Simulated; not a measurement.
The system is CrSBr.

```
Br Cr S
1.0
     3.54046    0.00000    0.00000
     0.00000    4.75547    0.00000
     0.00000    0.00000    8.39404
Br Cr S
2 2 2
Direct
  0.50000 0.50000 0.33404
  0.00000 0.00000 0.66596
  0.00000 0.50000 0.12126
  0.50000 0.00000 0.87874
  0.00000 0.00000 0.07050
  0.50000 0.50000 0.92950
```

The cell is a database's computed one.

Base run:

| Quantity | Value |
| --- | --- |
| Program | unnamed code |
| Functional | revPBE |
| Potentials or basis | built-in PAW |
| Cutoff | 420 eV (not typed: the program's choice for these potentials) |
| k mesh | 8 × 6 × 3 |
| Occupations | fermi-dirac, width 0.05 eV |
| Spin | collinear spin, ferromagnetic start |
| Starting moments | [0.0, 0.0, 3.0, 3.0, 0.0, 0.0] μB |

Its results: band gap on the k mesh 0.45 eV, direct; pressure 2.0 GPa; net moment 6.00 μB per cell; site moments Br +0.00; Cr +2.72; S -0.11 μB; largest force 0.122 eV/Å.

The run is repeated on the same cell with these changes: functional from revPBE to RPBE. What comes out?

Band gap on the k mesh 0.46 eV, direct; pressure 2.5 GPa; net moment 6.00 μB per cell; site moments Br +0.00; Cr +2.73; S -0.11 μB; largest force 0.171 eV/Å.

Caveats: only a ferromagnetic start was run, and an antiferromagnetic order may lie lower in energy; the PAW data sets come from PBE, with cores solved anew for the run's functional, which leaves a small shift of forces and pressure.

A k mesh can miss the band edges.

Wall time of the runs with 6 atoms in the input: revPBE band structure, 33 s; RPBE band structure, 37 s. They ran on 2 threads of Intel Xeon Platinum 8488C (Sapphire Rapids). Launch command: `dft run input.yaml --threads 2 --pin off --max-ram 5632MiB --backend cpu --events-out ev --progress --plain --runs-dir out`. The times give a sense of scale, and aren't a controlled comparison. The hosts were shared with other jobs. The program was a development build.
